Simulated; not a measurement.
# NbRu under pressure: fit and missing row

NbRu, P4/mmm, a = 3.025 Å, c = 3.382 Å. The structure is a COD entry; whether it is the stable form wasn't checked. The program: PBEsol, PAW, 420 eV, Γ-centred 14×14×12 mesh on 2 atoms, Gaussian smearing 0.10 eV; no spin polarisation. Cell and atoms are relaxed at each pressure, and no other structure is tried, so the rows at high pressure may lie past a change of phase.

| V (Å³/atom) | P (GPa) |
| --- | --- |
| ? | 60.02 |
| 14.059 | 30.00 |
| 14.686 | 15.01 |
| 15.030 | 8.01 |
| 15.303 | 2.99 |
| 15.479 | -0.01 |
| 15.666 | -2.99 |

Task: Take V0 = 15.479 Å³/atom, count pressures from its P0 = -0.01 GPa, fit the third-order Birch–Murnaghan form to the other rows, and predict the missing volume.

Result: With the Eulerian strain f = ½[(V0/V)^(2/3) − 1] and y = (P − P0)/[3f(1 + 2f)^(5/2)], the form is the line y = B0 + 1.5 B0 (B0′ − 4) f. Rows (f, y): 0.03312, 257.3; 0.01784, 257.1; 0.00991, 256.8; 0.00383, 256.2; -0.00399, 254.0. Means f = 0.01214, y = 256.28; Σ(Δf)² = 0.0008069, ΣΔfΔy = 0.06236; the slope is their ratio. y = 255.3 + 77.28 f GPa, so B0 = 255.3 GPa and B0′ = 4 + 2 × (77.28)/(3 × 255.3) = 4.20. P = 60.02 GPa is met at f = 0.05842 (y = 259.81), so V = V0 (1 + 2f)^(−3/2) = 13.114 Å³/atom. The run gave 13.102 Å³/atom, so the fit is 0.012 Å³/atom too high, 0.47 % of the span of the series, against an rms of 0.001 Å³/atom on the fitted rows. The row lies outside the fitted range. A fourth-order term fitted to the same rows gives P = 58.73 GPa at this row's volume (the line 60.49, the run 60.02), no gain. Also, this row ran on the mesh 14×14×14, its neighbour on 14×14×12, which can shift it a little.

The mesh isn't the same in all rows (14×14×12, 14×14×14).

Run times: 7 of the runs behind this (inputs of 2 atoms) took 31 to 45 s of wall time each (median 37 s), on one thread of Arm Neoverse V1 or Arm Neoverse V2. Of these: PBEsol cell relaxation, 37 s. Launch command of the longest: `dft run input.yaml --threads 1 --pin off --max-ram 2560MiB --backend cpu --events-out ev --progress --plain --runs-dir out`. The hosts were shared, and the program was a development build.
